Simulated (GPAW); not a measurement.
# CuF2 (P4/mmm) in GPAW: further runs

The runs below take CuF2 through band structure, equation of state, with LDA, r2SCAN.

All numbers are computed with GPAW 26.7.0; they aren't measurements. Logs are shortened: lines on timing, memory, paths and dates and some standing lists are left out, and cuts for length are marked. The log counts tension as positive stress, the text compression.

## Step 1: The crystal as given

Symmetry: P4/mmm, No. 123, tetragonal system. The conventional cell has a = 3.747 Å, b = 3.747 Å, c = 3.607 Å, α = 90.00°, β = 90.00°, γ = 90.00°. Around Cu (site symmetry 4/mmm) lie 4 F at 1.87 Å. F (site symmetry mmm) has 2 Cu at 1.87 Å as nearest neighbours.

The cell comes from a database or a generator and needn't be the stable form of this composition.

## Step 2: Band structure, LDA

File run.py:

```python
from ase import Atoms
from ase.dft.bandgap import bandgap
from ase.io import write
from ase.units import GPa
from gpaw import GPAW, PW

atoms = Atoms(['Cu', 'F', 'F'],
              cell=[[3.747011, 0.0, 0.0],
                    [0.0, 3.747011, 0.0],
                    [0.0, 0.0, 3.607305]],
              scaled_positions=[[0.0, 0.0, 0.0],
                                [0.0, 0.5, 0.0],
                                [0.5, 0.0, 0.0]],
              pbc=True)

calc = GPAW(mode=PW(800),
            xc='LDA',
            kpts={'size': (6, 6, 6), 'gamma': True},
            occupations={'name': 'fermi-dirac', 'width': 0.05},
            nbands=25,
            convergence={'density': 1e-05, 'energy': 1e-05},
            maxiter=150,
            txt='gpaw.txt')
atoms.calc = calc
energy = atoms.get_potential_energy()
forces = atoms.get_forces()
stress = atoms.get_stress()
calc.write('gs.gpw')
write('result.traj', atoms)
print(f'Energy: {energy:.6f} eV')
print('Forces (eV/A):')
print(forces.round(4))
print('Stress (GPa):', (stress / GPa).round(3))
print('Fermi level:', round(calc.get_fermi_level(), 4), 'eV')
print(f'Gap: {bandgap(calc)[0]:.4f} eV, direct: {bandgap(calc, direct=True)[0]:.4f} eV')

path = atoms.cell.bandpath('GXMGZRAZ,XR,MA', npoints=80, eps=1e-4)
bs_calc = calc.fixed_density(kpts=path, symmetry='off', nbands=39,
                             convergence={'bands': 'CBM+6.0', 'eigenstates': 1e-6}, txt='bands.txt')
bs = bs_calc.band_structure()
bs.write('bs.json')
print(f'Gap on the path: {bandgap(bs_calc)[0]:.4f} eV')
```

Potentials or basis: the program's PAW data sets (release 1.2.1) made for this functional, pw.

Started as:

```bash
> OMP_NUM_THREADS=1 python run.py
```

gpaw.txt:

```text
__  _  _
 | _ |_)|_||  |
 |__||  | ||/\| - 26.7.0

Input parameters:
  mode=PW(ecut=800.0),
  convergence={'density': 1e-05, 'energy': 1e-05},
  kpts=MonkhorstPack(size=(6, 6, 6), gamma=True),
  maxiter=150,
  nbands=25,
  occupations=Occupations(name='fermi-dirac', width=0.05),
  xc=XC(name='LDA')

Diagonalizing LCAO Hamiltonian
Converting LCAO to pw mode
   .--------.
  /|        |
 * |        |
 | |        |
 | .--------.
 |/        /
 Cu--F----*

Atoms  # Å, Bohr magnetons
|   | symbol |        x |        y |        z |    initial magnetic moments |
|---|--------|----------|----------|----------|-----------------------------|
| 0 |     Cu | 0.000000 | 0.000000 | 0.000000 | ( 0.0000,  0.0000,  0.0000) |
| 1 |      F | 0.000000 | 1.873506 | 0.000000 | ( 0.0000,  0.0000,  0.0000) |
| 2 |      F | 1.873506 | 0.000000 | 0.000000 | ( 0.0000,  0.0000,  0.0000) |

Unit cell  # Å
| periodic |        x |        y |        z |  lengths |    angles |
|----------|----------|----------|----------|----------|-----------|
|      yes | 3.747011 | 0.000000 | 0.000000 | 3.747011 | 90.000000 |
|      yes | 0.000000 | 3.747011 | 0.000000 | 3.747011 | 90.000000 |
|      yes | 0.000000 | 0.000000 | 3.607305 | 3.607305 | 90.000000 |

Number of symmetries: 16
Symmetry operations  # r_c * U_cc + t_c -> r_c
|    | kind |            matrix            |
|----|------|------------------------------|
|  0 |  E   |  1, 0, 0,  0, 1, 0,  0, 0, 1 |
|  1 |  σ   |  1, 0, 0,  0, 1, 0,  0, 0,-1 |
|  2 |  σ   |  1, 0, 0,  0,-1, 0,  0, 0, 1 |
|  3 |  C2  |  1, 0, 0,  0,-1, 0,  0, 0,-1 |
|  4 |  σ   |  0, 1, 0,  1, 0, 0,  0, 0, 1 |
|  5 |  C2  |  0, 1, 0,  1, 0, 0,  0, 0,-1 |
|  6 |  C4  |  0, 1, 0, -1, 0, 0,  0, 0, 1 |
|  7 |  S4  |  0, 1, 0, -1, 0, 0,  0, 0,-1 |
|  8 |  C4  |  0,-1, 0,  1, 0, 0,  0, 0, 1 |
|  9 |  S4  |  0,-1, 0,  1, 0, 0,  0, 0,-1 |
| 10 |  σ   |  0,-1, 0, -1, 0, 0,  0, 0, 1 |
| 11 |  C2  |  0,-1, 0, -1, 0, 0,  0, 0,-1 |
| 12 |  σ   | -1, 0, 0,  0, 1, 0,  0, 0, 1 |
| 13 |  C2  | -1, 0, 0,  0, 1, 0,  0, 0,-1 |
| 14 |  C2  | -1, 0, 0,  0,-1, 0,  0, 0, 1 |
| 15 |  i   | -1, 0, 0,  0,-1, 0,  0, 0,-1 |

BZ-sampling:
  Number of BZ points: 216
  Number of IBZ points: 40

  Monkhorst-Pack size: [6, 6, 6]
  Monkhorst-Pack shift: [0.08333333333333333, 0.08333333333333333, 0.08333333333333333]

K-points  # in reciprocal-cell coordinates
|     |                                coordinates |     weight |
|-----|--------------------------------------------|------------|
|   0 | (  0.00000000,   0.00000000,   0.00000000) | 0.00462963 |
|   1 | (  0.00000000,   0.00000000,   0.16666667) | 0.00925926 |
|   2 | (  0.00000000,   0.00000000,   0.33333333) | 0.00925926 |
|   3 | (  0.00000000,   0.00000000,   0.50000000) | 0.00462963 |
|   4 | (  0.16666667,   0.00000000,   0.00000000) | 0.01851852 |
|   5 | (  0.16666667,   0.00000000,   0.16666667) | 0.03703704 |
|   6 | (  0.16666667,   0.00000000,   0.33333333) | 0.03703704 |
|   7 | (  0.16666667,   0.00000000,   0.50000000) | 0.01851852 |
|   8 | (  0.16666667,   0.16666667,   0.00000000) | 0.01851852 |
|   9 | (  0.16666667,   0.16666667,   0.16666667) | 0.03703704 |
| ... |                                            |            |
|  39 | (  0.50000000,   0.50000000,   0.50000000) | 0.00462963 |

Plane wave coefficients: 2640
Cutoff: 800.0 eV

Spin-components: 1 (collinear spins)
Bands:           25
Projectors:      16
Spin-degeneracy: 2
Datatype:        complex128

Parallelization:
  kpt:    1
  domain: 1
  band:   1

Density:
  Valence electrons: 25.0
  Components: 1
  Grid points: [25 25 24]
  Charge: 0.0  # |e|

Potential:
  Grid points: [25 25 24]

species:
  Cu:
    name:    Copper
    Z:       29.0
    valence: 11
    core:    18
    charge:  0.0  # [|e|]
    compensation charges:
      type: gauss
      rc: 0.33  # [Å]
      lmax: 2
    cutoffs:
      filter: 2.06  # [Å]
      core: 2.43  # [Å]
    projectors
    | kind |    occ | energy [eV] | rcut [Å] |
    |------|--------|-------------|----------|
    |   4s |  1.000 |      -4.857 |    1.164 |
    |   4p |  0.000 |      -0.783 |    1.164 |
    |   3d | 10.000 |      -5.324 |    1.058 |
    |    s |        |      22.354 |    1.164 |
    |    p |        |      26.429 |    1.164 |
    |    d |        |      21.887 |    1.058 |

    Using partial waves for Cu as LCAO basis

  F:
    name:    Fluorine
    Z:       9.0
    valence: 7
    core:    2
    charge:  0.0  # [|e|]
    compensation charges:
      type: gauss
      rc: 0.20  # [Å]
      lmax: 2
    cutoffs:
      filter: 1.14  # [Å]
      core: 0.74  # [Å]
    projectors
    | kind |    occ | energy [eV] | rcut [Å] |
    |------|--------|-------------|----------|
    |   2s |  2.000 |     -29.647 |    0.635 |
    |   2p |  5.000 |     -11.293 |    0.635 |
    |    s |        |      -2.435 |    0.635 |
    |    p |        |      15.918 |    0.635 |
    |    d |        |       0.000 |    0.635 |

    Using partial waves for F as LCAO basis

Reference energy: -50349.014632  # eV

eigensolver:
  PPCG
  Converge bands: occupied
  niter=2

density mixing:
  MSR1-Mixer
  Pratt-step length: 0.05
  Maximum mixing coefficient: 0.75
  Old densities: 10
  SVD Regularization: 0.005
  Good broyden scale: 1.0
  Trust region scale: 1.0
  Backstep threshold: 4.0
  History deletion threshold: 6.0
  Fourier metric: weight=20.0, sigma=0.015

occupation numbers:
  Fermi-Dirac:
    width: 0.0500  # eV

poisson solver:
  ecut: 6400.0  # eV

xc functional:
  name: None

convergence criteria:
- Maximum integral of absolute [dens]ity change: 1e-05 electrons / valence electron
- Maximum [total energy] change in last 3 cyles: 1e-05 eV / valence electron
- Maximum integral of absolute [eigenst]ate change: 4e-08 eV^2 / valence electron
maximum number of iterations: 150

SCF iterations
|iter     | |      energy | eigst |  dens |
|---------|-|-------------|-------|-------|
|iter:   1| |  -16.522638 | -0.28 |       |
|iter:   2| |  -15.366800 | -1.64 | -1.03 |
|iter:   3| |  -13.238072 | -0.74 | -1.10 |
|iter:   4| |  -13.125172 | -2.57 | -1.50 |
|iter:   5| |  -13.075502 | -2.57 | -1.73 |
|iter:   6| |  -13.075263 | -4.23 | -2.74 |
|iter:   7| |  -13.075202 | -5.16 | -3.01 |
|iter:   8| |  -13.075189c| -5.93 | -3.53 |
|iter:   9| |  -13.075190c| -7.47c| -4.35 |
|iter:  10| |  -13.075190c| -7.66c| -4.83 |
|iter:  11| |  -13.075190c| -8.28c| -5.66c|

Converged in 11 steps
Energy contributions relative to reference atoms: (reference = -50349.014632)

Energy contributions:
  Kinetic:          -2.469594
  Coulomb:          -0.951740
  Zero:              0.221275
  External:          0.000000
  Xc:               -9.867727
  Entropy:          -0.014807
  Spinorbit:         0.000000
  ----------------------------
  Free energy:     -13.082593
  Extrapolated:    -13.075190

dipole moment: (-19.323533, -19.323533, -29.359844)  # |e|*Ang

Fermi level: -1.363
Eigenvalues  # (at kpt = [0.000, 0.000, 0.000])
| band index |      eig [eV] | occ [0-2] |
|------------|---------------|-----------|
|          0 |       -23.439 |     2.000 |
|        ... |               |           |
|          5 |        -3.720 |     2.000 |
|          6 |        -3.639 |     2.000 |
|          7 |        -3.639 |     2.000 |
|          8 |        -3.378 |     2.000 |
|          9 |        -3.060 |     2.000 |
|         10 |        -2.966 |     2.000 |
[... 8 lines left out ...]
|         19 |        14.937 |     0.000 |
|         20 |        18.314 |     0.000 |
|        ... |               |           |
|         24 |        21.689 |     0.000 |

No gap
No difference between direct/indirect transitions

Forces  # eV/Ang
|       x |       y |       z |
|---------|---------|---------|
| 0.00000 | 0.00000 | 0.00000 |  # Cu   0
| 0.00000 | 0.00000 | 0.00000 |  # F    1
| 0.00000 | 0.00000 | 0.00000 |  # F    2

Stress tensor  # eV/Ang^3
|        x |        y |        z |
|----------|----------|----------|
| 0.058781 | 0.000000 | 0.000000 |
| 0.000000 | 0.058781 | 0.000000 |
| 0.000000 | 0.000000 | 0.015606 |

# Writing to gs.gpw (mode='')
```

Wall time 79 s (1 thread of Arm Neoverse V2, shared host); peak memory 0.41 GiB.

Results:

```
Free energy             : -13.0826 eV
Pressure                : -7.1 GPa
Band gap along the path : none (metal or under the smearing width)
```

Stress tensor (GPa, compression positive):
```
-9.42  0.00  0.00
 0.00 -9.42  0.00
 0.00  0.00 -2.50
```

Levels at the corners of the path, in eV from the Fermi level:
| point | band 9 | band 10 | band 11 | band 12 | band 13 | band 14 |
| --- | --- | --- | --- | --- | --- | --- |
| Γ | -2.01 | -1.70 | -1.60 | -1.60 | -1.60 | 3.07 |
| X | -1.64 | -1.59 | -0.76 | -0.53 | -0.46 | 5.90 |
| M | -1.46 | -0.64 | -0.52 | -0.52 | 1.61 | 7.77 |
| Γ | -2.01 | -1.70 | -1.60 | -1.60 | -1.60 | 3.07 |
| Z | -2.01 | -1.68 | -1.68 | -1.60 | -1.28 | 6.00 |
| R | -1.66 | -1.33 | -0.75 | -0.58 | -0.15 | 6.11 |
| A | -0.92 | -0.62 | -0.57 | -0.57 | 1.61 | 5.78 |
| Z | -2.01 | -1.68 | -1.68 | -1.60 | -1.28 | 6.00 |
| X | -1.64 | -1.59 | -0.76 | -0.53 | -0.46 | 5.90 |
| R | -1.66 | -1.33 | -0.75 | -0.58 | -0.15 | 6.11 |
| M | -1.46 | -0.64 | -0.52 | -0.52 | 1.61 | 7.77 |
| A | -0.92 | -0.62 | -0.57 | -0.57 | 1.61 | 5.78 |

Caveat: with these Cu and Au data sets, volumes or pressures lay over 1.5 % or 2 GPa off other programs in two to four cells of ten; an odd number of electrons without spin polarisation forces a metal; a magnetic or distorted state may lie lower; the run has no spin polarisation; semilocal functionals often make such compounds metallic where correlation or magnetic order opens a gap, which also shifts bond lengths.

## Step 3: Equation of state, LDA

File run.py:

```python
from ase import Atoms
from ase.eos import EquationOfState
from ase.io import Trajectory
from ase.units import GPa
from gpaw import GPAW, PW

atoms = Atoms(['Cu', 'F', 'F'],
              cell=[[3.747011, 0.0, 0.0],
                    [0.0, 3.747011, 0.0],
                    [0.0, 0.0, 3.607305]],
              scaled_positions=[[0.0, 0.0, 0.0],
                                [0.0, 0.5, 0.0],
                                [0.5, 0.0, 0.0]],
              pbc=True)

traj = Trajectory('eos.traj', 'w')
volumes, energies = [], []
for x in [0.94, 0.96, 0.98, 1.0, 1.02, 1.04, 1.06]:
    a = atoms.copy()
    a.set_cell(atoms.cell * x**(1 / 3), scale_atoms=True)
    calc = GPAW(mode=PW(800),
                xc='LDA',
                kpts={'size': (6, 6, 6), 'gamma': True},
                occupations={'name': 'fermi-dirac', 'width': 0.05},
                nbands=25,
                convergence={'density': 1e-05, 'energy': 1e-05},
                maxiter=150,
                txt=f'eos-{x:.2f}.txt')
    a.calc = calc
    energies.append(a.get_potential_energy(force_consistent=True))
    volumes.append(a.get_volume())
    p = -a.get_stress()[:3].mean() / GPa
    calc.write(f'eos-{x:.2f}.gpw')
    traj.write(a)
    print(f'{x:.2f} {volumes[-1]:10.4f} A^3 {energies[-1]:14.6f} eV {p:9.3f} GPa', flush=True)

v0, e0, B = EquationOfState(volumes, energies, eos='birchmurnaghan').fit()
print(f'V0 = {v0:.4f} A^3, E0 = {e0:.6f} eV, B0 = {B / GPa:.2f} GPa')
```

Potentials or basis: the program's PAW data sets (release 1.2.1) made for this functional, pw.

Started as:

```bash
> OMP_NUM_THREADS=1 python run.py
```

It took 3.9 min on 1 thread of Arm Neoverse V2, shared host; peak memory 0.42 GiB.

It converged, with:

```yaml
Equilibrium_volume: "15.69 Å³/atom (rough: see the caveat)"
Bulk_modulus_at_fixed_shape_and_positions: 91 GPa (rough)
```

Energy against volume, from the lowest point:
```tsv
volume (Å³/atom)	energy (meV/atom)
15.869	0.00
16.207	3.99
16.545	11.27
16.882	21.70
17.220	34.54
17.558	49.80
17.895	67.05
```

Caveat: with these Cu and Au data sets, volumes or pressures lay over 1.5 % or 2 GPa off other programs in two to four cells of ten; the minimum lies near or beyond the end of the volumes run; the cell was scaled at fixed shape and fractional positions, which overstates the stiffness of a crystal with free parameters, most of all of layers and chains; the run has no spin polarisation.

## Step 4: Band structure, r2SCAN

File run.py:

```python
from ase import Atoms
from ase.dft.bandgap import bandgap
from ase.io import write
from ase.units import GPa
from gpaw import GPAW, PW

atoms = Atoms(['Cu', 'F', 'F'],
              cell=[[3.747011, 0.0, 0.0],
                    [0.0, 3.747011, 0.0],
                    [0.0, 0.0, 3.607305]],
              scaled_positions=[[0.0, 0.0, 0.0],
                                [0.0, 0.5, 0.0],
                                [0.5, 0.0, 0.0]],
              pbc=True)

calc = GPAW(mode=PW(800),
            xc='MGGA_X_R2SCAN+MGGA_C_R2SCAN',
            kpts={'size': (6, 6, 6), 'gamma': True},
            occupations={'name': 'fermi-dirac', 'width': 0.05},
            nbands=25,
            convergence={'density': 1e-05, 'energy': 1e-05},
            maxiter=150,
            txt='gpaw.txt')
atoms.calc = calc
energy = atoms.get_potential_energy()
forces = atoms.get_forces()
stress = atoms.get_stress()
calc.write('gs.gpw')
write('result.traj', atoms)
print(f'Energy: {energy:.6f} eV')
print('Forces (eV/A):')
print(forces.round(4))
print('Stress (GPa):', (stress / GPa).round(3))
print('Fermi level:', round(calc.get_fermi_level(), 4), 'eV')
print(f'Gap: {bandgap(calc)[0]:.4f} eV, direct: {bandgap(calc, direct=True)[0]:.4f} eV')

path = atoms.cell.bandpath('GXMGZRAZ,XR,MA', npoints=80, eps=1e-4)
bs_calc = calc.fixed_density(kpts=path, symmetry='off', nbands=39,
                             convergence={'bands': 'CBM+6.0', 'eigenstates': 1e-6}, txt='bands.txt')
bs = bs_calc.band_structure()
bs.write('bs.json')
print(f'Gap on the path: {bandgap(bs_calc)[0]:.4f} eV')
```

Potentials or basis: GPAW PAW data sets (gpaw-data 1.2.1), pw.

Started as:

```bash
> OMP_NUM_THREADS=1 python run.py
```

It took 3.5 min on 1 thread of Arm Neoverse V2, shared host; peak memory 0.5 GiB.

The run converged. Its results:

| Property | Result |
| --- | --- |
| Free energy | -20.4536 eV |
| Pressure | -3.4 GPa |
| Band gap along the path | none (metal or under the smearing width) |

Stress tensor (GPa, compression positive):
```
-3.98  0.00  0.00
 0.00 -3.98  0.00
 0.00  0.00 -2.34
```

Levels at the corners of the path, in eV from the Fermi level:
```tsv
point	band 10	band 11	band 12	band 13	band 14
Γ	-1.99	-1.97	-1.97	-1.55	3.35
X	-1.92	-1.32	-0.98	-0.42	6.17
M	-1.18	-0.98	-0.98	1.61	8.08
Γ	-1.99	-1.97	-1.97	-1.55	3.35
Z	-2.05	-2.05	-1.58	-1.55	6.15
R	-1.57	-1.31	-1.02	-0.16	6.32
A	-1.16	-1.02	-1.02	1.61	6.04
Z	-2.05	-2.05	-1.58	-1.55	6.15
X	-1.92	-1.32	-0.98	-0.42	6.17
R	-1.57	-1.31	-1.02	-0.16	6.32
M	-1.18	-0.98	-0.98	1.61	8.08
A	-1.16	-1.02	-1.02	1.61	6.04
```

Caveat: with these Cu and Au data sets, volumes or pressures lay over 1.5 % or 2 GPa off other programs in two to four cells of ten; the PAW data sets were made with another functional, which shifts forces and pressure a little; an odd number of electrons without spin polarisation forces a metal; a magnetic or distorted state may lie lower; the run has no spin polarisation; semilocal functionals often make such compounds metallic where correlation or magnetic order opens a gap, which also shifts bond lengths.

## Step 5: Summary

| task | level | potentials or basis | band path | band points | pressure (GPa) |
| --- | --- | --- | --- | --- | --- |
| band structure | LDA | the program's PAW data sets (release 1.2.1) made for this functional, pw | GXMGZRAZ,XR,MA | 80 | -7.1 |
| equation of state | LDA | the program's PAW data sets (release 1.2.1) made for this functional, pw | - | - | - |
| band structure | r2SCAN | GPAW PAW data sets (gpaw-data 1.2.1), pw | GXMGZRAZ,XR,MA | 80 | -3.4 |

Alike in all rows: no spin polarisation; cell as given; k mesh 6 × 6 × 6; cutoff (eV) 800; smearing fermi-dirac 0.05 eV.

Caveats: with these Cu and Au data sets, volumes or pressures lay over 1.5 % or 2 GPa off other programs in two to four cells of ten; the run has no spin polarisation; an odd number of electrons without spin polarisation forces a metal (some runs); a magnetic or distorted state may lie lower (some runs); semilocal functionals often make such compounds metallic where correlation or magnetic order opens a gap, which also shifts bond lengths (some runs); the minimum lies near or beyond the end of the volumes run (some runs); the cell was scaled at fixed shape and fractional positions, which overstates the stiffness of a crystal with free parameters, most of all of layers and chains (some runs).

Total energies depend on the potentials used, so only differences within one code and one set of settings carry meaning.
